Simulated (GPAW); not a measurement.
# HgTe (P1) in GPAW: single point with PBE

Aim: the single point of HgTe with PBE.

Everything below comes from runs of GPAW 26.7.0. Logs are shortened: lines on timing, memory, paths and dates and some standing lists are left out, and cuts for length are marked. The log counts tension as positive stress, the text compression.

## 1. The cell of the first run

The typed cell holds 2 atoms: a = 4.581 Å, b = 4.581 Å, c = 4.581 Å, α = 96.66°, β = 96.66°, γ = 140.19°.

The cell comes from a database or a generator and needn't be the stable form of this composition.

## 2. Single point, PBE (atoms moved at random, drawn with an rms of 0.05 Å)

File run.py:

```python
from ase.dft.bandgap import bandgap
from ase.io import read, write
from ase.units import GPa
from gpaw import GPAW, PW

atoms = read('POSCAR')

calc = GPAW(mode=PW(600),
            xc='PBE',
            kpts={'size': (10, 10, 10), 'gamma': True},
            occupations={'name': 'fermi-dirac', 'width': 0.05},
            nbands=18,
            convergence={'density': 1e-05, 'energy': 1e-05},
            maxiter=150,
            txt='gpaw.txt')
atoms.calc = calc
energy = atoms.get_potential_energy()
forces = atoms.get_forces()
stress = atoms.get_stress()
calc.write('gs.gpw')
write('result.traj', atoms)
print(f'Energy: {energy:.6f} eV')
print('Forces (eV/A):')
print(forces.round(4))
print('Stress (GPa):', (stress / GPa).round(3))
print('Fermi level:', round(calc.get_fermi_level(), 4), 'eV')
print(f'Gap: {bandgap(calc)[0]:.4f} eV, direct: {bandgap(calc, direct=True)[0]:.4f} eV')
```

File POSCAR:

```
HgTe
1.0
   -3.0456030000      3.0456030000      1.5594100000
    3.0456030000     -3.0456030000      1.5594100000
    3.0456030000      3.0456030000     -1.5594100000
Hg Te
1 1
Direct
    0.7586440000      0.2543250000      0.5043020000
   -0.0049470000     -0.0030370000     -0.0017520000
```

Potentials or basis: GPAW PAW data sets (gpaw-data 1.2.1), pw.

Command:

```bash
$ OMP_NUM_THREADS=1 python run.py
```

gpaw.txt:

```text
__  _  _
 | _ |_)|_||  |
 |__||  | ||/\| - 26.7.0

Input parameters:
  mode=PW(ecut=600.0),
  convergence={'density': 1e-05, 'energy': 1e-05},
  kpts=MonkhorstPack(size=(10, 10, 10), gamma=True),
  maxiter=150,
  nbands=18,
  occupations=Occupations(name='fermi-dirac', width=0.05),
  xc=XC(name='PBE')

Diagonalizing LCAO Hamiltonian
Converting LCAO to pw mode

         Hg

       Te

Atoms  # Å, Bohr magnetons
|   | symbol |         x |         y |         z |    initial magnetic moments |
|---|--------|-----------|-----------|-----------|-----------------------------|
| 0 |     Hg | -0.000052 |  3.071859 |  0.793220 | ( 0.0000,  0.0000,  0.0000) |
| 1 |     Te |  0.000481 | -0.011153 | -0.009718 | ( 0.0000,  0.0000,  0.0000) |

Unit cell  # Å
| periodic |         x |         y |         z |  lengths |     angles |
|----------|-----------|-----------|-----------|----------|------------|
|      yes | -3.045603 |  3.045603 |  1.559410 | 4.580737 |  96.655021 |
|      yes |  3.045603 | -3.045603 |  1.559410 | 4.580737 |  96.655021 |
|      yes |  3.045603 |  3.045603 | -1.559410 | 4.580737 | 140.194129 |

Number of symmetries: 1
Symmetry operations  # r_c * U_cc + t_c -> r_c
|   | kind |            matrix            |
|---|------|------------------------------|
| 0 |  E   |  1, 0, 0,  0, 1, 0,  0, 0, 1 |

BZ-sampling:
  Number of BZ points: 1000
  Number of IBZ points: 504

  Monkhorst-Pack size: [10, 10, 10]
  Monkhorst-Pack shift: [0.05, 0.05, 0.05]

K-points  # in reciprocal-cell coordinates
|     |                                coordinates |     weight |
|-----|--------------------------------------------|------------|
|   0 | (  0.00000000,   0.00000000,   0.00000000) | 0.00100000 |
|   1 | (  0.00000000,   0.00000000,   0.10000000) | 0.00200000 |
|   2 | (  0.00000000,   0.00000000,   0.20000000) | 0.00200000 |
|   3 | (  0.00000000,   0.00000000,   0.30000000) | 0.00200000 |
|   4 | (  0.00000000,   0.00000000,   0.40000000) | 0.00200000 |
|   5 | (  0.00000000,   0.00000000,   0.50000000) | 0.00100000 |
|   6 | (  0.00000000,   0.10000000,  -0.40000000) | 0.00200000 |
|   7 | (  0.00000000,   0.10000000,  -0.30000000) | 0.00200000 |
|   8 | (  0.00000000,   0.10000000,  -0.20000000) | 0.00200000 |
|   9 | (  0.00000000,   0.10000000,  -0.10000000) | 0.00200000 |
| ... |                                            |            |
| 503 | (  0.50000000,   0.50000000,   0.50000000) | 0.00100000 |

Plane wave coefficients: 1946
Cutoff: 600.0 eV

Spin-components: 1 (collinear spins)
Bands:           18
Projectors:      11
Spin-degeneracy: 2
Datatype:        complex128

Density:
  Valence electrons: 24.0
  Components: 1
  Grid points: [27 27 27]
  Charge: 0.0  # |e|

Potential:
  Grid points: [27 27 27]

species:
  Hg:
    name:    Mercury
    Z:       80.0
    valence: 18
    core:    62
    charge:  0.0  # [|e|]
    compensation charges:
      type: gauss
      rc: 0.41  # [Å]
      lmax: 2
    cutoffs:
      filter: 2.17  # [Å]
      core: 2.06  # [Å]
    projectors
    | kind |    occ | energy [eV] | rcut [Å] |
    |------|--------|-------------|----------|
    |   6s |  2.000 |      -6.783 |    1.307 |
    |   5p |  6.000 |     -66.572 |    1.291 |
    |   6p |  0.000 |      -1.056 |    1.291 |
    |   5d | 10.000 |      -9.891 |    1.302 |
    |    s |        |      20.429 |    1.307 |
    |    d |        |      17.320 |    1.302 |

    Using partial waves for Hg as LCAO basis

  Te:
    name:    Tellurium
    Z:       52.0
    valence: 6
    core:    46
    charge:  0.0  # [|e|]
    compensation charges:
      type: gauss
      rc: 0.36  # [Å]
      lmax: 2
    cutoffs:
      filter: 2.09  # [Å]
      core: 3.17  # [Å]
    projectors
    | kind |    occ | energy [eV] | rcut [Å] |
    |------|--------|-------------|----------|
    |   5s |  2.000 |     -15.089 |    1.180 |
    |   5p |  4.000 |      -5.955 |    1.196 |
    |    s |        |      12.123 |    1.180 |
    |    p |        |      21.256 |    1.196 |
    |    d |        |       0.000 |    1.238 |

    Using partial waves for Te as LCAO basis

Reference energy: -717946.462161  # eV

eigensolver:
  PPCG
  Converge bands: occupied
  niter=2

density mixing:
  MSR1-Mixer
  Pratt-step length: 0.05
  Maximum mixing coefficient: 0.75
  Old densities: 10
  SVD Regularization: 0.005
  Good broyden scale: 1.0
  Trust region scale: 1.0
  Backstep threshold: 4.0
  History deletion threshold: 6.0
  Fourier metric: weight=20.0, sigma=0.015

occupation numbers:
  Fermi-Dirac:
    width: 0.0500  # eV

poisson solver:
  ecut: 4800.0  # eV

xc functional:
  name: PBE with 2 nearest neighbor stencil

convergence criteria:
- Maximum integral of absolute [dens]ity change: 1e-05 electrons / valence electron
- Maximum [total energy] change in last 3 cyles: 1e-05 eV / valence electron
- Maximum integral of absolute [eigenst]ate change: 4e-08 eV^2 / valence electron
maximum number of iterations: 150

SCF iterations
|iter     | |      energy | eigst |  dens |
|---------|-|-------------|-------|-------|
|iter:   1| |   -4.172446 | -0.21 |       |
|iter:   2| |   -4.135110 | -2.22 | -1.51 |
|iter:   3| |   -4.062537 | -2.26 | -1.55 |
|iter:   4| |   -4.076120 | -3.02 | -1.95 |
|iter:   5| |   -4.082625 | -2.98 | -2.28 |
|iter:   6| |   -4.082721 | -4.77 | -3.26 |
|iter:   7| |   -4.082793c| -4.95 | -3.69 |
|iter:   8| |   -4.082798c| -6.37 | -4.24 |
|iter:   9| |   -4.082799c| -6.75 | -4.67 |
|iter:  10| |   -4.082799c| -7.55c| -5.27c|

Converged in 10 steps
Energy contributions relative to reference atoms: (reference = -717946.462161)

Energy contributions:
  Kinetic:          22.554431
  Coulomb:         -18.425731
  Zero:             -2.029329
  External:          0.000000
  Xc:               -6.177504
  Entropy:          -0.009333
  Spinorbit:         0.000000
  ----------------------------
  Free energy:      -4.087465
  Extrapolated:     -4.082799

dipole moment: (6.042920, 19.774085, 6.699917)  # |e|*Ang

Fermi level: 6.101
Eigenvalues  # (at kpt = [0.000, 0.000, 0.000])
| band index |      eig [eV] | occ [0-2] |
|------------|---------------|-----------|
|          0 |       -57.218 |     2.000 |
|        ... |               |           |
|          4 |        -1.502 |     2.000 |
|          5 |        -0.807 |     2.000 |
|          6 |        -0.733 |     2.000 |
|          7 |        -0.324 |     2.000 |
|          8 |        -0.323 |     2.000 |
|          9 |         2.720 |     2.000 |
|         10 |         3.654 |     2.000 |
|         11 |         3.667 |     2.000 |
|         12 |         9.591 |     0.000 |
|         13 |        10.722 |     0.000 |
|         14 |        12.970 |     0.000 |
|         15 |        12.988 |     0.000 |
|         16 |        15.374 |     0.000 |
|         17 |        16.315 |     0.000 |

No gap
No difference between direct/indirect transitions

Forces  # eV/Ang
|        x |        y |        z |
|----------|----------|----------|
|  0.00076 | -0.04899 | -0.00325 |  # Hg   0
| -0.00075 |  0.04900 |  0.00324 |  # Te   1

Stress tensor  # eV/Ang^3
|        x |        y |         z |
|----------|----------|-----------|
| 0.010357 | 0.000001 |  0.000002 |
| 0.000001 | 0.009739 |  0.000102 |
| 0.000002 | 0.000102 | -0.017949 |

# Writing to gs.gpw (mode='')
```

stdout:

```text
<dir> UserWarning: The angles between your unit-cell vectors are 96.7, 96.7 and 140.2 degrees.  Results may be wrong!  Please Niggli-reduce your unit-cell so that the angles are closer to 90 degrees:

  from ase.build import niggli_reduce
  niggli_reduce(atoms)

  warnings.warn(
Energy: -4.082799 eV
Forces (eV/A):
[[ 0.0008 -0.049  -0.0032]
 [-0.0008  0.049   0.0032]]
Stress (GPa): [ 1.659  1.56  -2.876  0.016  0.     0.   ]
Fermi level: 6.1014 eV
Gap: 0.0000 eV, direct: 0.0000 eV
```

Run time: 7.3 min. Hardware: 1 thread of Arm Neoverse V1, shared host; peak memory 0.64 GiB.

What came out:

- Free energy: -4.0875 eV
- Pressure: -0.1 GPa
- Largest force: 0.049 eV/Å
- Band gap on the k mesh: none (metal or under the smearing width)

Forces in eV/Å, atoms in the order of the input:
```
Hg   0.001 -0.049 -0.003
Te  -0.001  0.049  0.003
```

Levels at points of the mesh, in eV from the Fermi level:
```csv
k point,band 10,band 11,band 12,band 13,band 14
"(0.00, 0.00, 0.00)",-3.38,-2.45,-2.43,3.49,4.62
"(0.00, 0.00, 0.50)",-6.16,-0.92,1.54,1.97,2.87
"(0.00, 0.50, 0.00)",-4.55,-1.92,-1.08,-0.07,3.19
"(0.00, 0.50, 0.50)",-4.57,-1.92,-1.16,-0.13,3.19
"(0.50, 0.00, 0.00)",-4.57,-1.90,-1.12,-0.15,3.24
"(0.50, 0.00, 0.50)",-4.55,-1.92,-1.08,-0.07,3.19
"(0.50, 0.50, 0.00)",-6.16,-0.92,1.54,1.97,2.87
"(0.50, 0.50, 0.50)",-4.42,-4.33,-4.22,3.15,7.38
```

Caveat: the program warned that so skewed a cell can give wrong results. Spin-orbit coupling is left out, which matters for the levels of Hg, Te.
